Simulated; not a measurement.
**Gd2Mo2C3**

**What was measured.** A measured cell of monoclinic Gd2Mo2C3 (space group C2/m) at 293 K, from the Crystallography Open Database (2005), has axes, shortest first, 3.357, 5.756, 11.870 Å and 15.07 Å³/atom.

Computed with an electronic-structure code (plane waves, PAW, 420 eV cutoff): PBE+U (U_eff = 6 eV on Gd 4f), scalar-relativistic, collinear spin, 8×8×6 k-mesh, Gaussian smearing of 0.05 eV; PAW files: the program's generated set soft_2.

```xyz
7
Lattice="5.9619 -1.6876 -0.0204 5.9619 1.6876 -0.0204 -2.2875 0.0000 5.3140" Properties=species:S:1:pos:R:3 pbc="T T T"
Gd    4.2552    0.0000    0.9396
Gd    5.3810    0.0000    4.3336
Mo    1.1483    0.0000    1.7170
Mo    8.4880    0.0000    3.5562
C     1.3076    0.0000    3.8670
C     8.3287    0.0000    1.4062
C     0.0000    0.0000    0.0000
```

The chain of runs began from a measured cell (COD), expanded in volume.

Magnetic state: ferromagnetic, site spin moments Gd 6.94; Mo -0.06 μB.

The geometry was relaxed with PBE+U and stays fixed; the gap of the first row includes a band path, the others are on their meshes. A negative pressure means that the level wants a smaller cell.

| level | k-mesh | gap (eV) | P (GPa) | largest spin moment (μB) | f electrons (Löwdin) |
| --- | --- | --- | --- | --- | --- |
| PBE+U (U_eff = 6 eV on Gd 4f) | 8×8×6 | metal | 0.0 | 6.94 | 7.03 |

Problem. Give the gap, the largest spin moment and the pressure for PBE+U (U_eff = 3 eV on Gd 4f) (8×8×6).

Solution. Gap zero (metallic), pressure -0.4 GPa, largest spin moment 6.92 μB.

Problem. And under PBE+U (U_eff = 1 eV on Gd 4f) (8×8×6): gap, the largest spin moment, pressure?

Solution. Gap zero (metallic), pressure -0.8 GPa, largest spin moment 6.88 μB.

**Reading the ladder.**

To first order a pressure P at this geometry moves the equilibrium volume by ΔV/V ≈ P/B0, with B0 = 148 GPa from PBE+U's equation of state: PBE+U (U_eff = 1 eV on Gd 4f) −0.76/148.0 = −0.5 %, about 15.2 Å³/atom (from 15.25). These are estimates, not relaxations.

The database's cell has 15.07 Å³/atom; among these estimates PBE+U (U_eff = 1 eV on Gd 4f) comes closest.

From U = 1 to 6 eV on Gd the pressure goes from -0.8 to 0.0 GPa, the crystal stays metallic, and the largest spin moment goes from 6.88 to 6.94 μB. A larger U localises the open shell and takes it out of the bonding, so the cell wants to grow.

**Comparison.** The computed cell (3.375, 5.785, 11.924 Å, 15.25 Å³/atom) differs from the database's by +1.2 % in volume, about +0.4 % in length. PBE tends to overestimate volumes, and a Hubbard U, which takes the open shell out of the bonding, usually adds to that.

No row holds spin–orbit coupling, which matters for elements this heavy.

The run wasn't fully tested for a lower electronic state.

Pressures are a third of the stress tensor's trace.

Cost: 8 of the runs behind this (inputs of 7 atoms) took 27 s to 4.1 min of wall time each (median 3.5 min), on 4 threads of Arm Neoverse V1. For example: PBE+U single point (2 runs), 27 to 30 s each; PBE+U fixed-volume relaxation (5 runs), 3.4 to 4.1 min each. Launch command: `dft run input.yaml --threads 4 --pin off --max-ram 8192MiB --backend cpu --events-out ev --progress --plain --runs-dir out`. This isn't a like-for-like benchmark. The hosts were shared with other jobs. The program was a development build.
